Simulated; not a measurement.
# What a change of settings does to a run on InP

The cell comes from COD entry 1538565, which wasn't checked; take it as a given geometry. The listed cell was then made from it by scaling, straining or moving an atom.

First run: DFT, PBE, all-electron LAPW, scalar-relativistic.

Command: `dft run input.yaml --threads 1 --pin off --max-ram 2048MiB --backend cpu --events-out ev --progress --plain --runs-dir out` The run took 29 s on 1 thread of Arm Neoverse V2, on a shared host, peak memory 0.54 GiB.

```yaml
crystal:
  lattice:
    - [0.02855, 2.869275, 2.869275]
    - [2.869275, 0.02855, 2.869275]
    - [2.869275, 2.869275, 0.02855]
  atoms:
    - { symbol: In, position: [0.0, 0.0, 0.0] }
    - { symbol: P, position: [0.5, 0.5, 0.5] }
kpoints:
  mp_grid: { grid: [11, 11, 11] }
scf:
  occupations: { method: fermi_dirac, width: 0.03 }
hamiltonian:
  xc: pbe
  pseudopotentials: { kind: all_electron, lapw: { basis_error: 0.00025 } }
output:
  forces: true
  stress: true
  eigenvalues: true
```

Result: converged; pressure -5.35 GPa; no gap on the k mesh; 8 SCF iterations.

Spin–orbit coupling is left out, though it moves levels of the heavy atoms by tenths of an eV or more.

The input is then changed:

```diff
@@ -7,6 +7,7 @@
     - { symbol: In, position: [0.0, 0.0, 0.0] }
     - { symbol: P, position: [0.5, 0.5, 0.5] }
+  symmetry: { detect: false }
 kpoints:
-  mp_grid: { grid: [11, 11, 11] }
+  mp_grid: { grid: [6, 6, 6] }
 scf:
   occupations: { method: fermi_dirac, width: 0.03 }
```

(1) What does the second run give?

## Answers

(1) It converged; pressure -5.06 GPa; no gap on the k mesh; 8 SCF iterations.
